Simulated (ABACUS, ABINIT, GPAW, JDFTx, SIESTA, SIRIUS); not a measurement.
**CSO: programs and potentials compared**

```
S O C
1.0
     3.29399    1.90179    2.02352
    -3.29399    1.90179    2.02352
     0.00000   -3.80357    2.02352
S O C
1 1 1
Direct
  0.53721 0.54183 0.53875
  0.98830 0.99803 0.99781
  0.80369 0.80745 0.79619
```

The cell comes from a database or a generator and needn't be the stable form of this composition.

Atoms were shifted at random by some hundredths of an Å from the given cell, which wasn't relaxed again for these runs.

Alike in all runs: task single point; functional PBEsol; k mesh 7 × 7 × 7; occupations fermi-dirac, width 0.05 eV; no spin polarisation; no spin-orbit coupling. Pressure is positive in compression and, in plane waves, holds the error of the finite cutoff.

| program and potentials | plane-wave cutoff (eV) | notes | pressure (GPa) | largest force (eV/Å) | energy over the undisturbed cell (meV/atom) |
| --- | --- | --- | --- | --- | --- |
| SIRIUS, PseudoDojo 0.4.1 PBEsol standard (scalar relativistic) | 1152 | - | -2.15 | 1.518 | 10.69 |
| ABINIT, PseudoDojo NC SR PBEsol v0.4.1 standard | 1143 | - | -2.15 | 1.518 | 10.68 |
| SIESTA, files PseudoDojo sr-pbesol-0.4.1-standard, DZP (energy shift 0.003 Ry) | - | atomic basis | 0.47 | 2.506 | -0.06 |
| JDFTx, PseudoDojo-SR-PBEsol-0.4.1-standard with smoothed tails | 1143 | - | -2.15 | 1.518 | 10.69 |
| GPAW, PAW data sets generated for this functional | 800 | - | ? | ? | ? |
| ABACUS, PseudoDojo NC SR 0.4.1 PBEsol standard, plane waves | 1143 | - | -2.16 | 1.518 | 10.68 |

Estimate from the other rows what the run with GPAW, PAW data sets generated for this functional gave.

Pressure -1.97 GPa; largest force 1.466 eV/Å; energy over the undisturbed cell 10.62 meV/atom. The other rows, which needn't bracket it: pressure -2.16 to 0.47; largest force 1.518 to 2.506; energy over the undisturbed cell -0.06 to 10.69.

Wall-clock times with 3 atoms in the input: PBEsol single point in GPAW, 6.6 min on one thread. The hosts were shared, so the times are rough.
